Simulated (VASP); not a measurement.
Wanted: the native input for a VASP 6.6.1 run.

```yaml
Task: relaxation of cell and atoms
Functional: r2SCAN
Potentials_or_basis: VASP PAW PBE potentials, release 64 (La, Bi_d)
Cutoff: 600 eV
k_mesh: 10 × 10 × 10
Occupations: methfessel-paxton, width 0.1 eV
Spin: no spin polarisation
Further_INCAR_settings: ALGO = Normal; EDIFF = 1e-06; IBRION = 2; EDIFFG = -0.01; NSW = 90; ISIF = 3
```

The structure of LaBi lies in POSCAR:

```
LaBi
1.0
    0.0000000000      3.2825000000      3.2825000000
    3.2825000000      0.0000000000      3.2825000000
    3.2825000000      3.2825000000      0.0000000000
La Bi
1 1
Direct
    0.0000000000      0.0000000000      0.0000000000
    0.5000000000      0.5000000000      0.5000000000
```

The input as run:

INCAR

```
SYSTEM = LaBi
ALGO     = Normal         ! electronic algorithm
EDIFF    = 1E-6           ! SCF threshold, eV
EDIFFG   = -0.01          ! ionic threshold
ENCUT    = 600            ! plane-wave cutoff, eV
IBRION   = 2              ! ionic algorithm
ISIF     = 3              ! what is computed and relaxed
ISMEAR   = 1              ! smearing method
LASPH    = .TRUE.         ! aspherical terms in the spheres
LCHARG   = .FALSE.        ! write CHGCAR
LMIXTAU  = .TRUE.       
LREAL    = .FALSE.        ! projectors in reciprocal space
LWAVE    = .FALSE.        ! write WAVECAR
METAGGA  = R2SCAN         ! meta-GGA
NELM     = 80             ! most SCF steps
NSW      = 90             ! ionic steps
PREC     = Accurate       ! precision mode
SIGMA    = 0.1            ! smearing width, eV
```

KPOINTS

```
k-points
0
G
  10 10 10
  0 0 0
```

Potentials or basis: VASP PAW PBE potentials, release 64 (La, Bi_d).

The run is started by

```console
$ cat potpaw_PBE.64/La/POTCAR potpaw_PBE.64/Bi_d/POTCAR > POTCAR
$ mpirun -np 1 vasp_std > vasp.out
```

Results of the run:

```
Relaxed volume                         : 36.89 Å³/atom
Relaxed cell                           : a = 4.708 Å, b = 4.708 Å, c = 4.708 Å, α = 60.00°, β = 60.00°, γ = 60.00°
Space group after relaxing (to 0.05 Å) : Fm-3m (No. 225)
Energy gained by relaxing              : 10.6 meV/atom
Ionic steps                            : 3
Pressure after relaxing                : 0.0 GPa
Band gap on the k mesh                 : none (metal or under the smearing width)
```

Caveat: the PAW data sets were made with another functional, which shifts forces and pressure a little; spin-orbit coupling is left out, which moves the levels of the heavy elements.

Wall time 8.7 min on 1 thread of Intel(R) Xeon(R) 6975P-C (Granite Rapids) (shared host), peak memory 0.33 GiB.
